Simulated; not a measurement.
## BaO2 (I4/mmm), stationary points along a deformation path

All numbers below come from DFT PBE, scalar-relativistic, plane waves, PAW. Cutoff 420 eV, Γ-centred 12×12×12 k-points, Gaussian smearing of 0.05 eV. No spin polarisation. Energies are free energies at this smearing, counted from the undisturbed cell; pressure is positive in compression.

The starting cell (as given, not relaxed at this level; it stands at 2.9 GPa, and it needn't be the usual structure):

```
Ba O
1.0
    -1.90080    1.90080    3.38930
     1.90080   -1.90080    3.38930
     1.90080    1.90080   -3.38930
Ba O
1 2
Direct
  0.00000 0.00000 0.00000
  0.39070 0.39070 0.00000
  0.60930 0.60930 0.00000
```

At fixed volume and fractional coordinates, lengths along (0.000, 0.000, 1.000) are scaled against those across it; ρ is that ratio over its starting value. V = 16.328 Å³/atom. Δσ is the stress along the axis less the mean stress across it (compression positive).

```
    ρ  ΔE (meV/atom)  Δσ (GPa) space group
0.800          454.0     68.61       I4/mmm
0.850          224.5     43.88       I4/mmm
0.920           56.9     19.79       I4/mmm
0.960           14.7      9.63       I4/mmm
1.000            0.0      1.19       I4/mmm
1.050           11.0     -7.64       I4/mmm
1.100           47.2    -15.14       I4/mmm
1.200          174.6    -27.67       I4/mmm
1.300          353.5    -37.95       I4/mmm
```

Task: How does the stress give the slope of the energy, and where is the energy stationary?

Result: Along the path d ln(length) is 2/3 d ln ρ on the axis and −1/3 d ln ρ across it, so dE/d ln ρ = −(2/3) V Δσ: the energy falls with ρ where Δσ is positive. Δσ vanishes or changes sign between ρ = 1.000 and 1.050, a minimum (near 1.01 by linear interpolation). Pairs of stationary points between two samples would go unseen, and could change a minimum read from distant neighbours into a maximum.

Task: Integrate that slope from ρ = 1 to 0.850 by the trapezoid rule.

Result: With V/N in Å³ and 1 eV/Å³ = 160.2 GPa the slopes at ρ = 1.000, 0.960, 0.920, 0.850 are -81, -654, -1345, -2981 meV/atom per unit of ln ρ. The steps add 15.0 + 42.5 + 171.2 = 228.7 meV/atom, against 224.5 from the energies; the trapezoid rule misses the curvature of the slope within each step.

Forces appear on the atoms along this scan, and letting them relax would lower the energy and soften the response.

Timing: 9 of the runs behind this (PBE single point; inputs of 3 atoms) took 4.6 to 5.1 s of wall time each (median 4.8 s), on one thread (processor not recorded). The program was a development build.
